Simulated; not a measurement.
**Si3N4: the cell at several levels of theory**

Aim: relax Si3N4, database structure with PBE and r2SCAN and see how far the functionals disagree on the cell.

Program: an electronic-structure code. PAW datasets, plane waves, zero pressure. Computed at 0 K without zero-point motion; spin polarisation is off.

**1. The system as given**

The symmetry is P31c (No. 159, trigonal); conventional cell a = 7.752 Å, c = 5.619 Å, 10.44 Å³ an atom. Around Si lie 4 N at 1.73–1.75 Å; around Si lie 4 N at 1.72–1.74 Å; around N lie 3 Si at 1.74–1.75 Å; around N lie 3 Si at 1.73 Å; around N lie 3 Si at 1.72–1.74 Å.

Coordinates:

```xyz
28
Lattice="7.7522 0.0000 0.0000 -3.8761 6.7136 0.0000 0.0000 0.0000 5.6189" Properties=species:S:1:pos:R:3 pbc="T T T"
Si   -1.5734    3.8240    1.1035
Si    0.2223    6.1642    1.1035
Si    6.4357    1.1224    5.5541
Si    4.0984    0.5494    3.9130
Si   -0.3138    1.7014    2.7447
Si   -2.2458    6.1347    2.7447
Si    1.3511    3.4390    1.1035
Si    2.5596    5.5912    2.7447
Si    5.2272    3.2746    3.9130
Si    2.3027    2.8896    3.9130
Si    3.5623    5.0123    5.5541
Si    1.6303    0.5789    5.5541
N     1.1586    2.6183    2.6356
N    -2.1879    4.4011    2.6356
N     1.6882    2.3125    5.4451
N     1.0293    6.4078    2.6356
N     0.0000    0.0000    5.5571
N     6.5042    2.1130    4.1290
N     0.0000    0.0000    2.7477
N     3.8761    2.2379    3.6003
N     2.6281    4.6006    1.3196
N     4.9054    0.3058    5.4451
N     5.0347    4.0953    5.4451
N     0.0000    4.4758    0.7908
N    -1.2059    2.1373    1.3196
N     2.4539    0.0243    4.1290
N     2.6702    4.5763    4.1290
N    -1.4222    6.6893    1.3196
```

**2. Relaxation with PBE**

input.yaml reads:

```yaml
crystal:
  lattice:
    - [7.7522441986, 0.0, 0.0]
    - [-3.8761220993, 6.7136404124, 0.0]
    - [0.0, 0.0, 5.6188519591]
  atoms:
    - { symbol: Si, position: [0.08183856, 0.56959356, 0.19639718] }
    - { symbol: Si, position: [0.487755, 0.91816144, 0.19639718] }
    - { symbol: Si, position: [0.91376937, 0.16718716, 0.98847927] }
    - { symbol: Si, position: [0.56959356, 0.08183856, 0.69639718] }
    - { symbol: Si, position: [0.08623063, 0.25341779, 0.48847927] }
    - { symbol: Si, position: [0.16718716, 0.91376937, 0.48847927] }
    - { symbol: Si, position: [0.43040644, 0.512245, 0.19639718] }
    - { symbol: Si, position: [0.74658221, 0.83281284, 0.48847927] }
    - { symbol: Si, position: [0.91816144, 0.487755, 0.69639718] }
    - { symbol: Si, position: [0.512245, 0.43040644, 0.69639718] }
    - { symbol: Si, position: [0.83281284, 0.74658221, 0.98847927] }
    - { symbol: Si, position: [0.25341779, 0.08623063, 0.98847927] }
    - { symbol: "N", position: [0.34445222, 0.39000089, 0.46906888] }
    - { symbol: "N", position: [0.04554867, 0.65554778, 0.46906888] }
    - { symbol: "N", position: [0.39000089, 0.34445222, 0.96906888] }
    - { symbol: "N", position: [0.60999911, 0.95445133, 0.46906888] }
    - { symbol: "N", position: [0.0, 0.0, 0.98900807] }
    - { symbol: "N", position: [0.99637858, 0.31473305, 0.73484545] }
    - { symbol: "N", position: [0.0, 0.0, 0.48900807] }
    - { symbol: "N", position: [0.66666667, 0.33333333, 0.64074727] }
    - { symbol: "N", position: [0.68164553, 0.68526695, 0.23484545] }
    - { symbol: "N", position: [0.65554778, 0.04554867, 0.96906888] }
    - { symbol: "N", position: [0.95445133, 0.60999911, 0.96906888] }
    - { symbol: "N", position: [0.33333333, 0.66666667, 0.14074727] }
    - { symbol: "N", position: [0.00362142, 0.31835447, 0.23484545] }
    - { symbol: "N", position: [0.31835447, 0.00362142, 0.73484545] }
    - { symbol: "N", position: [0.68526695, 0.68164553, 0.73484545] }
    - { symbol: "N", position: [0.31473305, 0.99637858, 0.23484545] }
kpoints:
  mp_grid: { grid: [6, 6, 4] }
hamiltonian:
  xc: pbe
scf:
  occupations: { method: fermi_dirac, width: 0.02 }
relax:
  f_tol: 0.005
  cell: {}
```

Further steps of the session: Relaxation with r2SCAN.

What does the calculation give? Wanted: for each run, a; c; volume; space group; SCF geometries.

The runs gave:

| level | a (Å) | c (Å) | volume (Å³/atom) | space group | SCF geometries |
| --- | --- | --- | --- | --- | --- |
| PBE | 7.812 | 5.662 | 10.688 | P31c | 7 |
| r2SCAN | 7.752 | 5.619 | 10.445 | P31c | 6 |

**Reading.** From the start to the first minimum the volume moved by +2.3 %. r2SCAN gives the smallest cell and PBE the largest; they differ by 2.3 % in volume, a mean of 0.8 % in length.

Wall-clock times with 28 atoms in the input: PBE relaxation, 8.3 s; r2SCAN relaxation, 11 s. They ran on one NVIDIA H100 GPU, with 4 threads of AMD EPYC 7R13 (Zen 3). Each time covers all that its run computed. The hosts were shared, so the times are rough. The program was a development build.
